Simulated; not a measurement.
# MgTe: stress in a strained cell

MgTe is deformed so: zz strain of +1 %. What stress and forces result, by LAPW, PAW and all-electron datasets made for the crystal?

Method: DFT PBEsol, scalar-relativistic.

## (1) The system as given

The structure is hexagonal, space group P6_3mc (No. 186). The conventional cell has a = 4.540 Å, b = 4.540 Å, c = 7.395 Å, α = 90.00°, β = 90.00°, γ = 120.00°. Mg (site symmetry 3m) is surrounded by 4 Te at 2.74 to 2.79 Å. Te (site symmetry 3m) is surrounded by 4 Mg at 2.74 to 2.79 Å.

Structure file:

```
CELL_PARAMETERS angstrom
4.54000 0.00000 0.00000
-2.27000 3.93176 0.00000
0.00000 0.00000 7.39500
ATOMIC_POSITIONS crystal
Mg 0.33333 0.66667 0.00000
Mg 0.66667 0.33333 0.50000
Te 0.33333 0.66667 0.37000
Te 0.66667 0.33333 0.87000
```

Atoms are numbered in the order of the input: Mg1, Mg2, Te3, Te4.

## (2) After the deformation

Space group P6_3mc before, P6_3mc after.

## (3) LAPW, all electrons

The input, input.yaml:

```yaml
crystal:
  lattice:
    - [4.5400020208, 0.0, 0.0]
    - [-2.2700010104, 3.9317570832, 0.0]
    - [0.0, 0.0, 7.46895]
  atoms:
    - { symbol: Mg, position: [0.3333333333, 0.6666666667, 0.0] }
    - { symbol: Mg, position: [0.6666666667, 0.3333333333, 0.5] }
    - { symbol: Te, position: [0.3333333333, 0.6666666667, 0.37] }
    - { symbol: Te, position: [0.6666666667, 0.3333333333, 0.87] }
kpoints:
  mp_grid: { grid: [10, 10, 6] }
  band_path:
    path:
      - [0.0, 0.0, 0.0]
      - [0.5, 0.0, 0.0]
      - [0.3333333333, 0.3333333333, 0.0]
      - [0.0, 0.0, 0.0]
      - [0.0, 0.0, 0.5]
      - [0.5, 0.0, 0.5]
      - [0.3333333333, 0.3333333333, 0.5]
      - [0.0, 0.0, 0.5]
      - [0.5, 0.0, 0.5]
    npoints: 5
scf:
  occupations: { method: fermi_dirac, width: 0.05 }
hamiltonian:
  xc: pbesol
  pseudopotentials: { kind: all_electron, lapw: { basis_error: 0.001 } }
output:
  forces: true
  stress: true
  eigenvalues: true
```

On the command line:

```
$ dft run input.yaml --threads 1 --pin off --max-ram 4096MiB --backend cpu --events-out ev --progress --plain --runs-dir out
```

Standard output, shortened:

```text
LAPW: plane waves up to 7.353 Å⁻¹, error target 1.0e-3 eV per atom; small_component_spin mean_spin; Mg in spheres of 1.262 Å, 10 of its electrons in bands, Dirac shells []; Te in spheres of 1.501 Å, 24 of its electrons in bands, Dirac shells []
[...]
Pseudopotentials: kind: all_electron
Pseudopotential: Mg, LAPW, valence charge 10, Koelling and Harmon's equation, gaussian nucleus
Pseudopotential: Te, LAPW, valence charge 24, Koelling and Harmon's equation, gaussian nucleus
Functional definition: PBEsol
[...]
Crystal: 4 atoms, lattice volume = 133.322 Å³
Basis set: ecut = 206.015792225205 eV, 893 PW (Γ), exchange–correlation at level 2
Bands: 41, of which v1, the nominal top of the filled ones, is band 34 counted from 1 (33 counted from 0)
Symmetry: 12 space group operations
Space group: P63mc (ITA 186), of the structure as read, at distance tolerance 5.1e-5 Å
k-points: 56 of 600 (time reversal used)
[...]
SCF iter   1: F=—  HF=-380494.848405 eV  |F-HF|=—  |Δ(HF+E_count)|=         —  Δρ=2.11e-2  dr2=1.25e0  ethr=1.84e-3  ⟨swp⟩=2.0  Hψ=15099  notcnv=0
[...]
the basis was enlarged: its passes take 78.8 KiB over the memory plan, 1 of 1 planned eigensolver slots
[...]
SCF iter   8: F=-380494.484850 eV  HF=-380494.484850 eV  |F-HF|=8.71e-8  |Δ(HF+E_count)|=   3.67e-6  Δρ=5.77e-6  dr2=6.62e-8  ethr=2.80e-9  ⟨swp⟩=3.0  Hψ=7056  notcnv=0
[...]
NSCF: frozen V_eff on 41 k-points
SCF converged after 8 iterations
Free energy (F): -380494.484850 eV
[...]
E sigma→0 (E₀):  -380494.484850 eV
Fermi energy:    6.558290 eV
[...]
--- Forces (eV/Å), atoms counted from 1 ---
  atom   1  Mg     0.00000000     0.00000000    -0.13937700
  atom   2  Mg     0.00000000    -0.00000000    -0.13937700
  atom   3  Te    -0.00000000    -0.00000000     0.13935226
  atom   4  Te     0.00000000     0.00000000     0.13935226
[...]
--- Stress (GPa, compression-positive) ---
       -0.072262       0.000000      -0.000000
        0.000000      -0.072262       0.000000
       -0.000000       0.000000       0.290110
  P = ⅓ Tr σ = 0.0485 GPa (0.485 kbar)
--- Band table (eV; the first three rows and the last of 56) ---
[...]
```

Wall time 2.7 min (1 thread of Arm Neoverse N1, shared host); peak memory 0.5 GiB.

In short: pressure 0.05 GPa; gap 2.36 eV, direct at Γ; largest force 0.139 eV/Å.

## (4) PAW on the default files

The input, input.yaml:

```yaml
crystal:
  lattice:
    - [4.5400020208, 0.0, 0.0]
    - [-2.2700010104, 3.9317570832, 0.0]
    - [0.0, 0.0, 7.46895]
  atoms:
    - { symbol: Mg, position: [0.3333333333, 0.6666666667, 0.0] }
    - { symbol: Mg, position: [0.6666666667, 0.3333333333, 0.5] }
    - { symbol: Te, position: [0.3333333333, 0.6666666667, 0.37] }
    - { symbol: Te, position: [0.6666666667, 0.3333333333, 0.87] }
kpoints:
  mp_grid: { grid: [10, 10, 6] }
scf:
  occupations: { method: fermi_dirac, width: 0.05 }
hamiltonian:
  xc: pbesol
  pseudopotentials: { kind: paw }
output:
  forces: true
  stress: true
  eigenvalues: true
  efg: { contact_densities: true }
  write_density: true
  write_potential: true
  elf: true
  volumetric_format: npy
```

On the command line:

```
$ dft run input.yaml --threads 1 --pin off --max-ram 4096MiB --backend cpu --events-out ev --progress --plain --runs-dir out
```

Standard output:

```text
Te: output.efg is read without spin–orbit coupling, which moves field gradients at and beside such atoms by some per cent and up to a factor of two; PAW files take it under magnetization.noncollinear and magnetization.spin_orbit
Engine: dft
Pseudopotentials: kind: paw
Pseudopotential: Mg, paw, valence charge 10, recommended cutoff 420 eV (normal)
Pseudopotential: Te, paw, valence charge 16, recommended cutoff 420 eV (normal)
Functional definition: PBEsol
  exchange = pbesol_x
  correlation = pbesol_c
Crystal: 4 atoms, lattice volume = 133.322 Å³
Basis set: ecut = 420 eV, 2599 PW (Γ), exchange–correlation on 64×64×100 points (8 copies of the dense FFT grid, shifted against one another)
Bands: 32, of which v1, the nominal top of the filled ones, is band 26 counted from 1 (25 counted from 0)
Symmetry: 12 space group operations
Space group: P63mc (ITA 186), of the structure as read, at distance tolerance 5.1e-5 Å
k-points: 56 of 600 (time reversal used)
Non-local potential: Mg, projectors of the file, l = 0: 3, l = 1: 2, l = 2: 1
Non-local potential: Te, projectors of the file, l = 0: 2, l = 1: 2, l = 2: 2, l = 3: 2
PAW form: soft (Blöchl's): semilocal exchange-correlation on the pseudo side does not see the compensation charge
PAW frozen core: Mg, regenerated for the run's functional, and the local potential with it (the file was generated under x = pbe(κ = 0.804, μ = 0.2195149727645171), c = pbe(β = 0.06672455060314922))
PAW frozen core: Te, regenerated for the run's functional, and the local potential with it (the file was generated under x = pbe(κ = 0.804, μ = 0.2195149727645171), c = pbe(β = 0.06672455060314922))
PAW one-centre angular grid: Mg, 110 points (default); XC on 64 Gauss nodes
PAW one-centre angular grid: Te, 590 points (default); XC on 64 Gauss nodes
Initial density: superposition of atomic densities (neutral atoms: chi_scale 0, normalization atom), corrected by the library's trained network
Initial wavefunctions: pseudopotential atomic-orbital guess
Functional: x = pbesol(κ = 0.804, μ = 0.12345679012345678), c = pbesol(β = 0.046)
SCF iter   1: F=—  HF=-17630.431842 eV  |F-HF|=—  |Δ(HF+E_count)|=         —  Δρ=2.17e-3  dr2=7.64e-3  ethr=1.77e-3  ⟨swp⟩=7.4  Hψ=8736  notcnv=0
preconditioner: auto → Resta (q_TF=auto, 2.332 Å⁻¹)  ε∞=3.3  [insulator: Δε(μ)=2.351 eV  Ē_g=8.549 eV  σ=0.050 eV  W_gap=1.00  n_scr=34 (ndim 8)  ℏωp=12.9 eV  f_vac=0.106  D(μ)=0.00/eV (n_scr^D=0)  ε∞_Penn≈3.3]
SCF iter   2: F=—  HF=-17630.428802 eV  |F-HF|=—  |Δ(HF+E_count)|=   3.04e-3  Δρ=1.08e-3  dr2=2.23e-3  ethr=1.47e-5  ⟨swp⟩=2.6  Hψ=3631  notcnv=0  defer=7
SCF iter   3: F=—  HF=-17630.428679 eV  |F-HF|=—  |Δ(HF+E_count)|=   1.23e-4  Δρ=2.63e-4  dr2=1.46e-4  ethr=4.29e-6  ⟨swp⟩=2.9  Hψ=3083  notcnv=0  defer=8
SCF iter   4: F=—  HF=-17630.428746 eV  |F-HF|=—  |Δ(HF+E_count)|=   6.70e-5  Δρ=7.44e-5  dr2=1.43e-5  ethr=2.81e-7  ⟨swp⟩=2.0  Hψ=2713  notcnv=0  defer=8
SCF iter   5: F=—  HF=-17630.428745 eV  |F-HF|=—  |Δ(HF+E_count)|=   3.72e-7  Δρ=2.74e-5  dr2=1.31e-6  ethr=2.76e-8  ⟨swp⟩=2.0  Hψ=2713  notcnv=0  defer=8
SCF iter   6: F=—  HF=-17630.428748 eV  |F-HF|=—  |Δ(HF+E_count)|=   2.62e-6  Δρ=7.44e-6  dr2=1.06e-7  ethr=2.51e-9  ⟨swp⟩=2.2  Hψ=2263  notcnv=0  defer=8
SCF iter   7: F=-17630.428748 eV  HF=-17630.428748 eV  |F-HF|=1.52e-8  |Δ(HF+E_count)|=   2.52e-7  Δρ=1.86e-6  dr2=6.84e-9  ethr=1.92e-10  ⟨swp⟩=14.2  Hψ=13585  notcnv=0
SCF 1 converged in 7 iterations: F = -17630.428748 eV  dr2 = 6.84e-9
SCF converged after 7 iterations
Free energy (F): -17630.428748 eV
Harris-Foulkes:  -17630.428748 eV  (|F-HF|=1.52e-8)
Internal energy: -17630.428748 eV  (E = F + TS)
E sigma→0 (E₀):  -17630.428748 eV
Fermi energy:    5.622577 eV
--- Per-component energies (eV) ---
  E_band       = -1331.322591
  E_kinetic    = 513.773409
  E_local      = -6606.094797  (includes V_loc(G=0)·N_el)
  E_nonlocal   = -422.022069
  E_hartree    = 3141.683463
  E_xc         = -304.052859
  E_vxc        = -282.783463  (∫ρ·V_xc dr)
  E_paw        = -9733.843807  (= ΣΔE_a)
  E_vpaw       = -817.563913  (= ΣTr[D̂ρ^β])
  E_aug_tail   = -0.000389  (compensation charges beyond the density's cutoff)
  E_ewald      = -4220.739055
  E_core_change = 0.867355  (= ΣΔE_core)
  E_smearing   = -0.000000  (= −TS)
  E_closure    = 0.000000  (closes the sum)
  Σ components = -17630.428748   (vs F -17630.428748, Δ=0.00e0)
--- Forces (eV/Å), atoms counted from 1 ---
  atom   1  Mg     0.00000000    -0.00000000    -0.13942238
  atom   2  Mg     0.00000000    -0.00000000    -0.13942238
  atom   3  Te    -0.00000000     0.00000000     0.13945413
  atom   4  Te     0.00000000    -0.00000000     0.13945413
  max |Σ_I F_I| component: 6.35e-5 eV/Å
--- Stress (GPa, compression-positive) ---
       -0.067423       0.000000      -0.000000
        0.000000      -0.067423       0.000000
       -0.000000       0.000000       0.295006
  P = ⅓ Tr σ = 0.0534 GPa (0.534 kbar)
--- PAW observables at the nuclei: V_zz in 10²¹ V/m², potentials from the cell's mean, atoms counted from 1 ---
  atom   1  Mg V_zz =    -0.163183   η = 0.0000   by run symmetry: allowed
            electrostatic potential = -1099.076314 V   contact ρ = 7764.161573 e/Å³
  atom   2  Mg V_zz =    -0.163183   η = 0.0000   by run symmetry: allowed
            electrostatic potential = -1099.076314 V   contact ρ = 7764.161573 e/Å³
  atom   3  Te V_zz =    +1.260199   η = 0.0000   by run symmetry: allowed
            electrostatic potential = -8643.769748 V   contact ρ = 1466621.445096 e/Å³
  atom   4  Te V_zz =    +1.260199   η = 0.0000   by run symmetry: allowed
            electrostatic potential = -8643.769748 V   contact ρ = 1466621.445096 e/Å³
--- Band table (eV; the first three rows and the last of 56) ---
  k-point 0: bands = ["-70.3722", "-70.3722", "-37.3149", "-37.3149", "-37.3149", "-37.3149", "-37.3125", "-37.3124", "-30.7199", "-30.7196", "-30.7149", "-30.7149", "-30.7147", "-30.7147", "-30.7065", "-30.7065", "-30.7062", "-30.7062", "-5.9457", "-5.3399", "0.9915", "3.9088", "3.9088", "4.2598", "4.3845", "4.3845", "6.7391", "7.3776", "9.6666", "9.6666", "9.9354", "10.6520"]
  k-point 1: bands = ["-70.3722", "-70.3722", "-37.3149", "-37.3149", "-37.3149", "-37.3149", "-37.3125", "-37.3124", "-30.7199", "-30.7196", "-30.7149", "-30.7149", "-30.7148", "-30.7148", "-30.7064", "-30.7064", "-30.7062", "-30.7062", "-5.9110", "-5.3880", "1.1454", "3.8447", "3.9376", "3.9376", "4.3492", "4.3492", "7.1346", "7.4444", "9.6758", "9.6758", "9.7942", "10.5022"]
  k-point 2: bands = ["-70.3722", "-70.3722", "-37.3149", "-37.3149", "-37.3149", "-37.3149", "-37.3125", "-37.3124", "-30.7198", "-30.7196", "-30.7149", "-30.7149", "-30.7148", "-30.7148", "-30.7064", "-30.7064", "-30.7063", "-30.7063", "-5.8127", "-5.5126", "1.5829", "3.0444", "4.0184", "4.0184", "4.2555", "4.2555", "7.6254", "7.7244", "9.7123", "9.7441", "9.7441", "10.1979"]
  k-point 55: bands = ["-70.3722", "-70.3722", "-37.3150", "-37.3150", "-37.3149", "-37.3149", "-37.3124", "-37.3124", "-30.7193", "-30.7193", "-30.7151", "-30.7151", "-30.7148", "-30.7148", "-30.7062", "-30.7062", "-30.7061", "-30.7061", "-5.1869", "-5.1869", "1.3696", "1.3696", "2.4587", "2.4587", "3.6518", "3.6518", "8.1379", "8.1379", "9.3835", "9.3835", "10.7992", "10.7992"]
```

Wall time 52 s (1 thread of Arm Neoverse N1, shared host); peak memory 0.48 GiB.

Read from it: pressure 0.05 GPa; gap on the k mesh 2.35 eV; largest force 0.139 eV/Å; Vzz Mg1 -0.16 (η = 0.00), Te3 1.26 (η = 0.00) (10²¹ V/m²).

Density in a lattice plane of the grid's cell (edges 4.54 and 7.47 Å, at 0.333 of the third edge), which holds Mg and Te.

Ten even steps from ' ' (0.02 e/Å³) to '@' (26.32 e/Å³):
```
                  ....      
                ::====..    
                ::++==..    
                  ::..      
                            
                            
                            
                            
                  --::      
                ::@@##..    
                  --::      
                            
                            
                            
                            
                            
                            
                            
                            
                            
```
Columns run along the first of these edges and rows up along the second, over one cell in 14 and 20 even steps from the bottom left corner. Atoms in the plane (fractional): Mg at (0.67, 0.50), Te at (0.67, 0.87).

ELF in the same plane.

Ten even steps from '0' (0.01) to '9' (0.80):
```
94126996423579
95227975100268
84126875100268
73014876422468
52003688766788
30001479999996
10000146666653
11111110011001
34554301455301
78777612523402
99889831455305
98889861011027
88888863000147
77887652100135
56776421000013
34554210000001
12221100010000
11111123444432
31002478878876
73114898766799
```
Columns run along the first of these edges and rows up along the second, over one cell in 14 and 20 even steps from the bottom left corner. Atoms in the plane (fractional): Mg at (0.67, 0.50), Te at (0.67, 0.87).

Both are smooth fields of the valence electrons: close to the nuclei they are not physical.

Outside the cores ELF peaks at 0.85 on the Mg–Te line, 1.4 Å from Mg.

(Part 1 of 2 ends here.)
